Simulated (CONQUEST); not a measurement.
**CdO (Monteponite): single point with PBE**

CdO (Monteponite):

```
Cd O
1.0
     3.32269    0.00000    0.00000
     0.00000    3.32269    0.00000
     0.00000    0.00000    4.69900
Cd O
2 2
Direct
  0.49605 0.50700 0.49746
  0.99604 0.00700 0.99746
  0.49746 0.49736 0.99509
  0.99746 0.99736 0.49509
```

The cell isn't the ideal one: atoms moved at random, drawn with an rms of 0.05 Å.

| Property | Result |
| --- | --- |
| Program | CONQUEST 1.3 |
| Task | single point |
| Functional | PBE |
| Potentials or basis | PseudoDojo NC PBE, DZP, multi-site functions of range 6.5 bohr, grid cutoff 150 Ha |
| k mesh | 8 × 8 × 6 |
| Occupations | fermi-dirac, width 0.05 eV |
| Spin | no spin polarisation |
| Solver | diagonalisation |
| SCF tolerance | 1e-06 |

```yaml
Pressure: 7.8 GPa
Band_gap_on_the_k_mesh: none (metal or under the smearing width)
Mulliken_charges: Cd +1.19; O -1.19 e
```

Wall time 79 s on 1 thread of Intel(R) Xeon(R) 6975P-C (Granite Rapids) (shared host), peak memory 0.66 GiB.

Caveat: Mulliken charges move with the basis; multi-site functions contract the basis, which raises the energy a little and makes forces and stress less exact; the real-space grid is too coarse here: the forces don't sum to zero and aren't listed, and the energy moves when atoms move against the grid; the basis of atomic orbitals isn't converged, which shifts pressures, moduli and gaps.
